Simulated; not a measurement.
# YSi2Ru2: relaxing cell and atoms

The start is YSi2Ru2, a known structure type filled with other elements, at an estimated volume. Where does it settle when we relax cell and atoms, and what is it like there?

All numbers below are computed with an electronic-structure code (DFT, PBE, no spin polarisation, plane waves, PAW).

**The experiment to reproduce.**

“Revealing the intrinsic electronic structure and complex fermiology of YRu2Si2 using angle-resolved photoemission spectroscopy”, 2023, arxiv:2304.07871 quotes, for a bulk crystal of YSi2Ru2: lattice constant a 4.158 ± 0.0006 Å.

How close the calculation comes is told below.

## Step 1: Geometry

The structure is tetragonal, space group I4/mmm (No. 139). The conventional cell has a = 4.114 Å, b = 4.114 Å, c = 9.578 Å, α = 90.00°, β = 90.00°, γ = 90.00°. Y (site symmetry 4/mmm) is surrounded by 8 Ru at 3.16 Å and 10 Si at 3.16 to 3.55 Å. Around Ru (site symmetry -4m2) lie 4 Si at 2.36 Å. Around Si (site symmetry 4mm) lie 4 Ru at 2.36 Å and 1 Si at 2.47 Å and 4 Y at 3.16 Å.

The coordinates stand in the input below.

The first density is read from a saved solution for the starting cell.

## Step 2: Relaxing

input.yaml reads:

```yaml
crystal:
  lattice:
    - [0.0, 4.113774, 0.0]
    - [4.113774, 0.0, 0.0]
    - [2.056887, 2.056887, -4.789018]
  atoms:
    - { symbol: "Y", position: [0.0, 0.0, 0.0] }
    - { symbol: Ru, position: [0.75, 0.25, 0.5] }
    - { symbol: Ru, position: [0.25, 0.75, 0.5] }
    - { symbol: Si, position: [0.371, 0.371, 0.258] }
    - { symbol: Si, position: [0.629, 0.629, 0.742] }
  symmetry: { tolerance: 0.0003 }
kpoints:
  mp_grid: { grid: [7, 7, 7], shift: [0, 0, 0] }
magnetization:
  spin_polarized: false
scf:
  occupations: { method: fermi_dirac }
  lower_state_search: "off"
hamiltonian:
  pseudopotentials: { kind: paw }
  xc: pbe
basis:
  ecutwfc: 420
  fft_grid_basis: typed
relax:
  max_steps: 40
  cell: { p_target: 0.0 }
  f_tol: 0.03
output:
  forces: true
  stress: true
  eigenvalues: true
  bader: true
  populations: true
  elf: true
  write_potential: true
  volumetric_format: npy
  dos:
    e_range: [-12, 8]
    de: 0.05
    projected: { site_lists: { Ru: [Ru], Si: [Si], "Y": ["Y"] } }
checkpoint:
  read: saved_state
```

Command:

```
dft run input.yaml --threads 2 --pin off --max-ram 3584MiB --backend cpu --events-out ev --progress --plain --runs-dir out
```

The log of the run (excerpt; [...] marks lines left out):

```text
Warning: checkpoint.read: basis.xc_grid differs: saved 1, current 2 (points along each axis for each point of the dense box; where the key is left out runs that use forces, runs that use the stress, dielectric runs by a finite field, finite-displacement phonons, runs of [...]
Warning: RAYON_NUM_THREADS=2 ignored (pool sized by the plan → 2); use --threads N
[...]
Pseudopotentials: kind: paw
Pseudopotential: Y, paw, valence charge 11, recommended cutoff 420 eV (normal), Y.paw
Pseudopotential: Ru, paw, valence charge 16, recommended cutoff 420 eV (normal), Ru.paw
Pseudopotential: Si, paw, valence charge 4, recommended cutoff 420 eV (normal), Si.paw
Functional definition: PBE
[...]
Crystal: 5 atoms, lattice volume = 81.045 Å³
Basis set: ecut = 420 eV, 1605 PW (Γ), exchange–correlation on 60×60×80 points (8 copies of the dense FFT grid, shifted against one another)
Bands: 31, of which v1, the nominal top of the filled ones, is band 26 counted from 1 (25 counted from 0)
Symmetry: 16 space group operations
Space group: I4/mmm (ITA 139), of the structure as read, at distance tolerance 1.3e-3 Å
k-points: 40 of 343
[...]
SCF iter   1: F=—  HF=-16882.163699 eV  |F-HF|=—  |Δ(HF+E_count)|=         —  Δρ=8.96e-4  dr2=1.01e-3  ethr=2.61e-6  ⟨swp⟩=2.6  Hψ=7499  notcnv=0
[...]
relax step   1: F+E_penalty+E_count = -16882.16373342 eV  Δ(F+E_penalty+E_count) = +0.000e0 eV  max|allowed force component| = 3.344e-2 eV/Å  Δτ_max = 0.0000 Å  P = +5.352 GPa  Ω = 81.045 Å³  (6 SCF iters, dr2 threshold 1.00e-7 eV, accepted)
[...]
relax step   2: F+E_penalty+E_count = -16882.20625473 eV  Δ(F+E_penalty+E_count) = -4.252e-2 eV  max|allowed force component| = 7.409e-2 eV/Å  Δτ_max = 0.0250 Å  P = -1.548 GPa  Ω = 84.471 Å³  energy of the carried Pulay correction = -8.714e-4 eV  (6 SCF iters, dr2 threshold 5.00e-7 eV, accepted)
[...]
relax step   3: F+E_penalty+E_count = -16882.21131906 eV  Δ(F+E_penalty+E_count) = -5.064e-3 eV  max|allowed force component| = 4.128e-2 eV/Å  Δτ_max = 0.0043 Å  P = -0.128 GPa  Ω = 83.744 Å³  energy of the carried Pulay correction = -6.896e-4 eV  (6 SCF iters, dr2 threshold 5.00e-7 eV, accepted)
[...]
SCF iter   6: F=-16882.211421 eV  HF=-16882.211421 eV  |F-HF|=7.28e-12  |Δ(HF+E_count)|=  3.89e-10  Δρ=2.88e-7  dr2=6.60e-11  ethr=6.48e-12  ⟨swp⟩=4.5  Hψ=6440  notcnv=0
```

## Step 3: More of the same log: semilocal partner

Output, continued (excerpt; [...] marks lines left out):

```text
[...]
relax step   4: F+E_penalty+E_count = -16882.21142144 eV  Δ(F+E_penalty+E_count) = -1.024e-4 eV  max|allowed force component| = 2.035e-3 eV/Å  Δτ_max = 0.0026 Å  P = -0.041 GPa  Ω = 83.738 Å³  energy of the carried Pulay correction = -6.880e-4 eV  (6 SCF iters, dr2 threshold 1.07e-7 eV, accepted)
[...]
relax step   5: F+E_penalty+E_count = -16882.21144403 eV  Δ(F+E_penalty+E_count) = -2.259e-5 eV  max|allowed force component| = 1.101e-4 eV/Å  Δτ_max = 0.0002 Å  P = -0.001 GPa  Ω = 83.723 Å³  energy of the carried Pulay correction = -6.843e-4 eV  (6 SCF iters, accepted)
[...]
relax step   6: F+E_penalty+E_count = -16882.21214534 eV  Δ(F+E_penalty+E_count) = -7.013e-4 eV  max|allowed force component| = 1.021e-4 eV/Å  Δτ_max = 0.0000 Å  P = -0.003 GPa  Ω = 83.723 Å³  stress off target by 1.13e-2 GPa  SCF on the basis re-selected at this cell (its energy is not [...]
    - [0.0, 4.175202785103611, 0.0]
    - [4.175202785103611, 0.0, 0.0]
    - [2.0876013925518055, 2.0876013925518055, -4.8027671321725265]
  atoms:
    - { symbol: Y, position: [-7.244589500297582e-20, -7.244589500297584e-20, 1.4489179000595173e-19] }
    - { symbol: Ru, position: [0.75, 0.25, 0.5] }
    - { symbol: Ru, position: [0.25, 0.75, 0.5] }
    - { symbol: Si, position: [0.36858658802690214, 0.36858658802690214, 0.26282682394619566] }
    - { symbol: Si, position: [0.6314134119730977, 0.6314134119730977, 0.7371731760538045] }
--- Löwdin populations: 5 sites ---
  site symbol       q [e]
     0      Y     10.4306
     1     Ru     16.0223
     2     Ru     16.0223
     3     Si      4.0856
     4     Si      4.0856
  spilling = 0.006930 (of n_electrons = 51.000000)
--- Bader charges: 5 sites ---
  site symbol  charge [e]  shift [e]
     0      Y      1.7171     0.0000
     1     Ru     -1.0152     0.0073
     2     Ru     -1.0152     0.0073
     3     Si      0.1567     0.0073
     4     Si      0.1567     0.0073
  estimated error of the sums over rays = 9.7e-4 e
```

Run time: 46 s. Hardware: 2 threads of Intel Xeon 6975P-C (Granite Rapids), shared host; peak memory 0.53 GiB.

Relaxation path:

| step | energy from step 1 (eV/cell) | largest force component (eV/Å) | pressure (GPa) | volume (Å³) |
| --- | --- | --- | --- | --- |
| 1 | 0.0000 | 0.0334 | 5.35 | 81.05 |
| 2 | -0.0425 | 0.0741 | -1.55 | 84.47 |
| 3 | -0.0476 | 0.0413 | -0.13 | 83.74 |
| 4 | -0.0477 | 0.0020 | -0.04 | 83.74 |
| 5 | -0.0477 | 0.0001 | 0.00 | 83.72 |
| 6 | -0.0484 | 0.0001 | 0.00 | 83.72 |

Step 1 is the start. Step 6 repeats the geometry before on a plane-wave basis chosen anew for that cell, so the energy can jump there without any move; the table keeps such jumps.

| input's cell | before | after | change |
| --- | --- | --- | --- |
| a (Å) | 4.114 | 4.175 | +1.5 % |
| b (Å) | 4.114 | 4.175 | +1.5 % |
| c (Å) | 5.603 | 5.638 | +0.6 % |
| α (°) | 68.46 | 68.27 | -0.20° |
| β (°) | 68.46 | 68.27 | -0.20° |
| volume (Å³/atom) | 16.21 | 16.74 | +3.3 % |

The largest move, 0.02 Å, apart from the change of the cell, is shared by several atoms, Si4 among them.

## Step 4: Total and projected density of states

Counts of states in windows (eV from the Fermi level; tetrahedra), total and projected:

| from | to | total | Ru d | Si s | Si p | Y d |
| --- | --- | --- | --- | --- | --- | --- |
| -8.0 | -7.0 | 1.47 | 0.32 | 0.69 | 0.16 | 0.11 |
| -7.0 | -6.0 | 0.35 | 0.08 | 0.20 | 0.03 | 0.02 |
| -6.0 | -5.0 | 0.56 | 0.22 | 0.01 | 0.24 | 0.03 |
| -5.0 | -4.0 | 3.13 | 1.29 | 0.05 | 1.24 | 0.16 |
| -4.0 | -3.0 | 4.25 | 2.44 | 0.03 | 1.28 | 0.30 |
| -3.0 | -2.0 | 5.34 | 3.52 | 0.09 | 1.15 | 0.32 |
| -2.0 | -1.0 | 5.80 | 4.33 | 0.07 | 0.72 | 0.43 |
| -1.0 | 0.0 | 3.84 | 2.68 | 0.06 | 0.47 | 0.44 |
| 0.0 | 1.0 | 1.92 | 0.79 | 0.05 | 0.31 | 0.56 |
| 1.0 | 2.0 | 2.56 | 1.23 | 0.03 | 0.41 | 0.69 |

The bands computed are complete only to about 3.2 eV above the Fermi level.

## Step 5: Charges

By element, from the tables in the log (a charge is positive for electrons lost): Löwdin charges also hold the electrons that the projection spills.

| element | atoms | Bader charge (e) | Bader volume (Å³) | Löwdin charge (e) |
| --- | --- | --- | --- | --- |
| Y | 1 | +1.72 | 15.2 | +0.57 |
| Ru | 2 | -1.02 | 19.6 | -0.02 |
| Si | 2 | +0.16 | 14.6 | -0.09 |

Löwdin charges rest on a small set of atomic orbitals that misses 0.7 % of the electrons, so they need not add up to the cell's charge and can differ from Bader's even in sign.

## Step 6: Fields in real space

Maps in the plane spanned by a and b at height 0.500 along c (axes of the input's cell), one cell: a runs left to right (13 points from zero), b bottom to top (13 points), 90° apart. Near the nuclei they are pseudo-fields.

Valence density. Values in e/Å³, 13 rows by 13 columns:
```
 0.34  0.59  1.57  2.85  2.32  0.95  0.42  0.31  0.30  0.32  0.33  0.31  0.30
 0.48  1.57  5.03  8.00  6.84  3.10  0.77  0.36  0.29  0.28  0.28  0.28  0.31
 0.63  2.85  8.00 10.00  9.53  5.42  1.24  0.41  0.29  0.27  0.27  0.28  0.33
 0.57  2.32  6.84  9.53  8.64  4.48  1.04  0.39  0.29  0.27  0.27  0.28  0.32
 0.40  0.95  3.10  5.42  4.48  1.81  0.56  0.33  0.29  0.29  0.29  0.29  0.30
 0.31  0.42  0.77  1.24  1.04  0.56  0.35  0.30  0.33  0.39  0.41  0.36  0.31
 0.31  0.31  0.36  0.41  0.39  0.33  0.30  0.35  0.56  1.04  1.24  0.77  0.42
 0.40  0.30  0.29  0.29  0.29  0.29  0.33  0.56  1.81  4.48  5.42  3.10  0.95
 0.57  0.32  0.28  0.27  0.27  0.29  0.39  1.04  4.48  8.64  9.53  6.84  2.32
 0.63  0.33  0.28  0.27  0.27  0.29  0.41  1.24  5.42  9.53 10.00  8.00  2.85
 0.48  0.31  0.28  0.28  0.28  0.29  0.36  0.77  3.10  6.84  8.00  5.03  1.57
 0.34  0.30  0.31  0.33  0.32  0.30  0.31  0.42  0.95  2.32  2.85  1.57  0.59
 0.30  0.34  0.48  0.63  0.57  0.40  0.31  0.31  0.40  0.57  0.63  0.48  0.34
```

ELF. Ten even steps from '0' (0.20) to '9' (0.69):
```
1048610333333
0489971145553
1890494145553
1694793145553
0179940244443
2014301321113
2311123103410
0344442049971
1355541397496
1355541494098
0355541179984
1333333016840
3101102201101
```

Atoms within 0.2 Å of the plane, in fractions of a and b: Ru at (0.75, 0.25), Ru at (0.25, 0.75).

At the density minimum on some short contacts:

| contact | length (Å) | minimum at (fraction) | density (e/Å³) | ELF |
| --- | --- | --- | --- | --- |
| Ru2–Si4 | 2.378 | none clear | – | – |
| Si4–Si5 | 2.525 | none clear | – | – |

## Step 7: Outcome

```
                                                 quantity                                                                      value
                                                    moves                                                                          4
                                            energy gained                                                               9.5 meV/atom
                                             largest move                                                                0.02 Å (Si)
                     space group (0.01 Å), before / after                                                            I4/mmm / I4/mmm
                                                     cell  a = 4.175 Å, b = 4.175 Å, c = 5.638 Å, α = 68.27°, β = 68.27°, γ = 90.00°
                                                   volume                                                     16.74 Å³/atom (+3.3 %)
                                      pressure at the end                                                                   0.00 GPa
           formation energy (elements from separate runs)                                                              -0.90 eV/atom
                                                character                                                                      metal
density of states, mean within 0.25 eV of the Fermi level                                                        2.6 per eV per cell
                                            Bader charges                                              Y +1.72, Ru -1.02, Si +0.16 e
```

The volume grew by 3.3 %, and the largest move of an atom is 0.02 Å apart from the change of the cell; the energy fell by 9.5 meV per atom. The run held to 16 symmetry operations, so a lower structure without them is not ruled out. Bands cross the Fermi level: a metal; within 0.25 eV of the Fermi level the density of states averages 2.6 per eV per cell, mostly Ru d (47 %), Y d (26 %) and Si p (15 %). Against the elements' reference phases (Y hcp, Ru hcp, Si diamond; separate runs with the same functional) the formation energy is -0.90 eV per atom, a bound cell by that test. By Bader's partition Y gives up most (+1.72 e) and Ru takes most (-1.02 e).

Against the measured lattice constant a of YSi2Ru2, 4.158 Å (quoted in “Revealing the intrinsic electronic structure and complex fermiology of YRu2Si2 using angle-resolved photoemission spectroscopy”, 2023, arxiv:2304.07871), the calculated 4.175 Å is off by +0.4 %. The calculation has no thermal expansion or zero-point motion, which count for tenths of a per cent.
